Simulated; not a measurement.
# Ionic part of the dielectric constant of AlAs at 11 GPa, mode by mode

All numbers below come from DFT PBE, scalar-relativistic, plane waves, PAW. Cutoff 420 eV, 12×12×4 k-points (Γ-centred), fixed occupations. No spin polarisation. Phonons by linear response, acoustic sum rule imposed.

It takes space group P6_3mc (No. 186, hexagonal). Conventional cell: a = 3.874 Å, b = 3.874 Å, c = 6.380 Å, α = 90.00°, β = 90.00°, γ = 120.00°. Around Al (site symmetry 3m) lie 4 As at 2.38 Å. Around As (site symmetry 3m) lie 4 Al at 2.38 Å.

Other phases may be more stable at this pressure. The run warned that the force constants aren't converged on this k mesh, so the frequencies and all that is formed from them are rough.

The primitive cell has V = 82.90 Å³ and ε∞,xx = 8.860. Each polar mode adds Δε = (4.92064×10⁷/V)·S/ν² along x, with S its oscillator strength in e²/amu, ν in cm⁻¹ and V in Å³.

Question: From these modes, find each Δε and ε0,xx.
| ν (cm⁻¹) | S_xx (e²/amu) |
| --- | --- |
| 396.6 | 0.41 |

Answer:
| ν (cm⁻¹) | Δε |
| --- | --- |
| 396.6 | 1.55 |

The sum is 1.547, so ε0,xx = 10.41; the run's tensor has 10.41.

Question: Where do the longitudinal modes lie for a wave vector along x?

Answer: At 430 cm⁻¹. The Lyddane–Sachs–Teller product Π(ν_LO/ν_TO)² = 1.17 matches ε0/ε∞ = 1.17.

This wurtzite form isn't the usual stable structure of the compound at low pressure.

Cost: 1 run of about 6.2 core-minutes, on Arm Neoverse V1 (shared hosts).